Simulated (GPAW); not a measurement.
The system is Ni3Pt.

```
Pt Ni
1.0
     3.62457    0.00000    0.00000
     0.00000    3.62457    0.00000
     0.00000    0.00000    3.62457
Pt Ni
1 3
Direct
  0.00000 0.00000 0.00000
  0.50000 0.50000 0.00000
  0.00000 0.50000 0.50000
  0.50000 0.00000 0.50000
```

The cell comes from a database or a generator and needn't be the stable form of this composition.

Base run:

| Property | Result |
| --- | --- |
| Program | GPAW 26.7.0 |
| Functional | PBEsol |
| Potentials or basis | PAW data sets generated in the run's folder for this functional |
| Cutoff | 600 eV |
| Basis | pw |
| k mesh | 6 × 6 × 6 |
| Occupations | fermi-dirac, width 0.05 eV |
| Spin | collinear spin, ferromagnetic start |
| Starting moments | [0.0, 1.0, 1.0, 1.0] μB |
| Hubbard terms | Ni d U = 2 eV |

Its results: pressure -2.8 GPa; net moment 2.89 μB per cell; site moments Pt +0.36; Ni +0.90 μB.

**Question.** After a change of settings the same cell gave: pressure 10.9 GPa; net moment 2.98 μB per cell; site moments Pt -0.00; Ni +1.00 μB. Which change was it?
A. hubbard terms from Ni d U = 2 eV to none
B. hubbard terms from Ni d U = 2 eV to Ni d U = 6 eV
C. hubbard terms from Ni d U = 2 eV to Ni d U = 3 eV

**Answer.** B.

Caveats: the stock nickel data set gives pressures a few GPa off other programs; the U is typed as a test and isn't derived for this compound.

Wall-clock times with 4 atoms in the input: PBEsol band structure, 2.3 min; PBEsol+U band structure (6 runs), 2.4 to 3.3 min each. They ran on one thread of AMD EPYC 9R45 (Zen 5). This isn't a like-for-like benchmark. The hosts were shared with other jobs, which can slow a run.
